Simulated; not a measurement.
The system is CuS.

```xyz
2
Lattice="3.6230 0.0000 0.0000 -1.8115 3.1376 0.0000 0.0000 0.0000 5.3204" Properties=species:S:1:pos:R:3 pbc="T T T"
Cu    0.0000    2.0917    5.2364
S     1.8115    1.0459    4.7439
```

Measurements of this composition are mostly on another form, of space group No. 194.

```yaml
Program: an electronic-structure code
Task: relaxation of cell and atoms
Functional: RPBE
Dispersion: D3(BJ)
Potentials_or_basis: built-in PAW
Cutoff: "420 eV (not typed: the program's choice for these potentials)"
k_mesh: 9 × 9 × 5
Occupations: fermi-dirac, width 0.05 eV
Spin: no spin polarisation
```

At the start: volume 30.24 Å³/atom.

**Question.** How do energy, volume and symmetry change on relaxing?

**Answer.** It ends after 22 steps and the volume is 12.59 Å³/atom (-58.4 %); space group P-6m2 (No. 187, to 0.05 Å).

Step by step:
| step | energy change (eV) | largest force (eV/Å) | volume (Å³) |
| --- | --- | --- | --- |
| 1 | 0.0000 | 0.0790 | 60.48 |
| 2 | -0.0209 | 0.1602 | 58.12 |
| 3 | -0.0471 | 0.1929 | 55.60 |
| 4 | -0.0793 | 0.1895 | 52.84 |
| 5 | -0.1216 | 0.1910 | 49.74 |
| 6 | -0.1844 | 0.2066 | 46.14 |
| 7 | -0.2707 | 0.2702 | 42.62 |
| 8 | -0.3913 | 0.4115 | 39.27 |
| 9 | -0.5633 | 0.6471 | 36.07 |
| 10 | -0.7979 | 0.8752 | 33.21 |
| 11 | -1.1221 | 1.1285 | 30.52 |
| 12 | -1.4169 | 1.1832 | 28.06 |
| 13 | -1.5589 | 0.6758 | 26.73 |
| 14 | -1.7297 | 0.2714 | 27.64 |
| 15 | -1.7974 | 0.1147 | 25.13 |
| 16 | -1.8078 | 0.3042 | 25.71 |
| 17 | -1.8195 | 0.0306 | 26.00 |
| 18 | -1.8324 | 0.1596 | 25.60 |
| 19 | -1.8378 | 0.0964 | 24.95 |
| 20 | -1.8393 | 0.0036 | 25.23 |
| 21 | -1.8394 | 0.0001 | 25.18 |
| 22 | -1.8328 | 0.0001 | 25.18 |

Final structure:
```yaml
crystal:
  lattice:
    - [3.09197, 0.00000, 0.00000]
    - [-1.54598, 2.67772, 0.00000]
    - [0.00000, 0.00000, 3.04181]
  atoms:
    - { symbol: Cu, position: [0.33333, 0.66667, 0.18793] }
    - { symbol: S, position: [0.66667, 0.33333, 0.68793] }
```

Caveat: the volume moved by over 15 %; the plane-wave basis is chosen anew once the cell has moved, so the energies of steps on either side of that aren't comparable; the run has no spin polarisation; the PAW data sets come from PBE, with cores solved anew for the run's functional, which leaves a small shift of forces and pressure.

Timing: the RPBE+D3(BJ) cell relaxation behind this (2 atoms in its input) needed 71 s (wall time) on 2 threads of Arm Neoverse V1, with a peak memory of 0.4 GiB. The command was `dft run input.yaml --threads 2 --pin off --max-ram 5632MiB --backend cpu --events-out ev --progress --plain --runs-dir out`. The host was shared, so the time is rough. The program was a development build.
